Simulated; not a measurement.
EuCd2Sb2:

```
Eu Sb Cd
1.0
     4.74392    0.00000    0.00000
    -2.37196    4.10836    0.00000
     0.00000    0.00000    7.70452
Eu Sb Cd
1 2 2
Direct
  0.00000 0.00000 0.00000
  0.33333 0.66667 0.24559
  0.66667 0.33333 0.75441
  0.33333 0.66667 0.63470
  0.66667 0.33333 0.36530
```

The cell is a database's computed one.

* Program: an electronic-structure code
* Task: relaxation of cell and atoms
* Functional: PBE
* Potentials or basis: built-in PAW
* Cutoff: 420 eV (not typed: the program's choice for these potentials)
* k mesh: 7 × 7 × 4
* Occupations: fermi-dirac, width 0.05 eV
* Spin: collinear spin, ferromagnetic start
* Starting moments: [7.0, 0.0, 0.0, 0.0, 0.0] μB

At the start: volume 30.03 Å³/atom.

Task: How do energy, volume and symmetry change on relaxing?

Result: It ends after 5 steps and the volume is 30.35 Å³/atom (+1.0 %); space group P-3m1 (No. 164, to 0.05 Å); moment 6.96 μB per cell.

Step by step:
```csv
step,energy change (eV),largest force (eV/Å),volume (Å³)
1,0.0000,0.1284,150.16
2,-0.0071,0.1009,152.59
3,-0.0098,0.0053,151.93
4,-0.0099,0.0017,151.73
5,-0.0104,0.0017,151.73
```

Final structure:
```cif
data_structure
_symmetry_space_group_name_H-M 'P 1'
_symmetry_Int_Tables_number 1
_cell_length_a 4.7895
_cell_length_b 4.7895
_cell_length_c 7.6376
_cell_angle_alpha 90.000
_cell_angle_beta 90.000
_cell_angle_gamma 120.000
_cell_volume 151.73
loop_
_atom_site_label
_atom_site_type_symbol
_atom_site_fract_x
_atom_site_fract_y
_atom_site_fract_z
_atom_site_occupancy
Eu1 Eu 0.00000 0.00000 0.00000 1
Sb1 Sb 0.33333 0.66667 0.24242 1
Sb2 Sb 0.66667 0.33333 0.75758 1
Cd1 Cd 0.33333 0.66667 0.63623 1
Cd2 Cd 0.66667 0.33333 0.36377 1
```

Caveat: the plane-wave basis is chosen anew once the cell has moved, so the energies of steps on either side of that aren't comparable; a cell with one magnetic atom can't hold antiferromagnetic order, which such compounds often take; without U or exact exchange the f levels are misplaced, which can close gaps and shift moments and volumes.

Timing: the PBE cell relaxation behind this (5 atoms in its input) took 39 s (wall time) on 2 threads of Intel Xeon 6975P-C (Granite Rapids), with a peak memory of 0.84 GiB. Launch command: `dft run input.yaml --threads 2 --pin off --max-ram 5632MiB --backend cpu --events-out ev --progress --plain --runs-dir out`. The host was shared, so the time is rough. The program was a development build.
